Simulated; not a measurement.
**FeCO3: one geometry, two states**

Aim: solve FeCO3 (a database entry, slightly rescaled) from each of its saved states, at one geometry and mesh, and see which is lowest and how they differ.

Computed, not measured: unnamed code, DFT, PBE, with U_eff = 4.47 eV on Fe d, plane waves, PAW.

### Step 1. Geometry

The structure is trigonal, space group R-3c (No. 167). Conventional cell: a = 4.740 Å, b = 4.740 Å, c = 15.557 Å, α = 90.00°, β = 90.00°, γ = 120.00°. Fe (site symmetry -3) is surrounded by 6 O at 2.17 Å. Around C (site symmetry 32) lie 3 O at 1.30 Å. Around O (site symmetry 2) lie 1 C at 1.30 Å.

Symmetry-reduced, conventional setting; the input below types the cell that was run:

```cif
data_structure
_symmetry_space_group_name_H-M 'R-3c:H'
_symmetry_Int_Tables_number 167
_cell_length_a 4.7395
_cell_length_b 4.7395
_cell_length_c 15.5571
_cell_angle_alpha 90.000
_cell_angle_beta 90.000
_cell_angle_gamma 120.000
_cell_volume 302.64
loop_
_atom_site_label
_atom_site_type_symbol
_atom_site_symmetry_multiplicity
_atom_site_Wyckoff_symbol
_atom_site_fract_x
_atom_site_fract_y
_atom_site_fract_z
_atom_site_occupancy
Fe1 Fe 6 b 0.00000 0.00000 0.50000 1
C1 C 6 a 0.33333 0.66667 0.41667 1
O1 O 18 e 0.60760 0.66667 0.41667 1
```

The states: A, Fe1 up, Fe2 up, Fe3 down, Fe4 down (collinear spin); B, Fe1 up, Fe2 down, Fe3 up, Fe4 down (collinear spin). Each run reads its own saved solution as saved_state.

### Step 2. State A: the run

File input.yaml:

```yaml
crystal:
  lattice:
    - [0.0, 2.73635614, 10.3714265]
    - [-2.36976718, -1.36818818, 10.3714265]
    - [2.36976718, -1.36818818, 10.3714265]
  atoms:
    - { symbol: Fe, position: [0.0, 0.0, 0.0], spin: 4.0 }
    - { symbol: Fe, position: [0.5, 0.5, 0.5], spin: 4.0 }
    - { symbol: Fe, position: [0.25, 0.25, 0.25], spin: -4.0 }
    - { symbol: Fe, position: [0.75, 0.75, 0.75], spin: -4.0 }
    - { symbol: C, position: [0.125, 0.125, 0.125], spin: 0.0 }
    - { symbol: C, position: [0.625, 0.625, 0.625], spin: 0.0 }
    - { symbol: C, position: [0.375, 0.375, 0.375], spin: 0.0 }
    - { symbol: C, position: [0.875, 0.875, 0.875], spin: 0.0 }
    - { symbol: O, position: [0.125, 0.85073, 0.39927], spin: 0.0 }
    - { symbol: O, position: [0.625, 0.35073, 0.89927], spin: 0.0 }
    - { symbol: O, position: [0.39927, 0.125, 0.85073], spin: 0.0 }
    - { symbol: O, position: [0.89927, 0.625, 0.35073], spin: 0.0 }
    - { symbol: O, position: [0.35073, 0.89927, 0.625], spin: 0.0 }
    - { symbol: O, position: [0.85073, 0.39927, 0.125], spin: 0.0 }
    - { symbol: O, position: [0.375, 0.64927, 0.10073], spin: 0.0 }
    - { symbol: O, position: [0.875, 0.14927, 0.60073], spin: 0.0 }
    - { symbol: O, position: [0.10073, 0.375, 0.64927], spin: 0.0 }
    - { symbol: O, position: [0.60073, 0.875, 0.14927], spin: 0.0 }
    - { symbol: O, position: [0.14927, 0.60073, 0.875], spin: 0.0 }
    - { symbol: O, position: [0.64927, 0.10073, 0.375], spin: 0.0 }
  symmetry: { detect: false, time_reversal: true }
kpoints:
  mp_grid: { grid: [5, 5, 5], shift: [0.0, 0.0, 0.0] }
magnetization:
  spin_polarized: true
scf:
  occupations: { method: methfessel_paxton, width: 0.0147 }
  lower_state_search: "off"
  max_iter: 200
hamiltonian:
  pseudopotentials: { kind: paw }
  xc: pbe
  hubbard:
    projectors: all-electron-ortho-atomic
    sites: [{ species: Fe, l: d, u_eff: 4.47 }]
basis:
  ecutwfc: 420
  fft_grid_basis: typed
output:
  forces: true
  stress: true
  eigenvalues: true
  bader: true
  populations: true
  elf: true
  write_potential: true
  volumetric_format: npy
  dos:
    e_range: [-12, 8]
    de: 0.05
    projected: { site_lists: { C: [C], Fe: [Fe], O: [O] } }
checkpoint:
  read: saved_state
```

### Step 4. Run from state B

File input.yaml:

```yaml
crystal:
  lattice:
    - [0.0, 2.73635614, 10.3714265]
    - [-2.36976718, -1.36818818, 10.3714265]
    - [2.36976718, -1.36818818, 10.3714265]
  atoms:
    - { symbol: Fe, position: [0.0, 0.0, 0.0], spin: 4.0 }
    - { symbol: Fe, position: [0.5, 0.5, 0.5], spin: -4.0 }
    - { symbol: Fe, position: [0.25, 0.25, 0.25], spin: 4.0 }
    - { symbol: Fe, position: [0.75, 0.75, 0.75], spin: -4.0 }
    - { symbol: C, position: [0.125, 0.125, 0.125] }
    - { symbol: C, position: [0.625, 0.625, 0.625] }
    - { symbol: C, position: [0.375, 0.375, 0.375] }
    - { symbol: C, position: [0.875, 0.875, 0.875] }
    - { symbol: O, position: [0.125, 0.85073, 0.39927] }
    - { symbol: O, position: [0.625, 0.35073, 0.89927] }
    - { symbol: O, position: [0.39927, 0.125, 0.85073] }
    - { symbol: O, position: [0.89927, 0.625, 0.35073] }
    - { symbol: O, position: [0.35073, 0.89927, 0.625] }
    - { symbol: O, position: [0.85073, 0.39927, 0.125] }
    - { symbol: O, position: [0.375, 0.64927, 0.10073] }
    - { symbol: O, position: [0.875, 0.14927, 0.60073] }
    - { symbol: O, position: [0.10073, 0.375, 0.64927] }
    - { symbol: O, position: [0.60073, 0.875, 0.14927] }
    - { symbol: O, position: [0.14927, 0.60073, 0.875] }
    - { symbol: O, position: [0.64927, 0.10073, 0.375] }
  symmetry: { detect: false, time_reversal: true }
kpoints:
  mp_grid: { grid: [5, 5, 5], shift: [0.0, 0.0, 0.0] }
magnetization:
  spin_polarized: true
scf:
  occupations: { method: methfessel_paxton, width: 0.0147 }
  lower_state_search: "off"
  max_iter: 200
hamiltonian:
  pseudopotentials: { kind: paw }
  xc: pbe
  hubbard:
    projectors: all-electron-ortho-atomic
    sites: [{ species: Fe, l: d, u_eff: 4.47 }]
basis:
  ecutwfc: 420
  fft_grid_basis: typed
output:
  forces: true
  stress: true
  eigenvalues: true
  bader: true
  populations: true
  elf: true
  write_potential: true
  volumetric_format: npy
  dos:
    e_range: [-12, 8]
    de: 0.05
    projected: { site_lists: { C: [C], Fe: [Fe], O: [O] } }
checkpoint:
  read: saved_state
```

(Steps that only read results are left out.)

What does the calculation give? Wanted: for each run, free energy; largest site moment; size of the net moment; gap; pressure; largest force.

**Answer**, as computed:

| state | free energy (meV/atom) | largest site moment (μB) | size of the net moment (μB/cell) | gap (eV) | pressure (GPa) | largest force (eV/Å) | SCF cycles |
| --- | --- | --- | --- | --- | --- | --- | --- |
| A | 0.0 | 3.50 | 0.00 | 3.66 | 0.4 | 0.58 | 11 |
| B | 0.6 | 3.51 | 0.00 | 3.76 | 0.5 | 0.49 | 13 |

**Reading.** States A and B are level within 1 meV per atom.

Caveats: gaps of Fe, Co and Ni magnets can come out low on these datasets.

Run times: of two timed runs behind this (inputs of 20 atoms), the shorter took 2.1 min of wall time and the longer 2.5 min, on 4 threads (processor not recorded). The program was a development build.
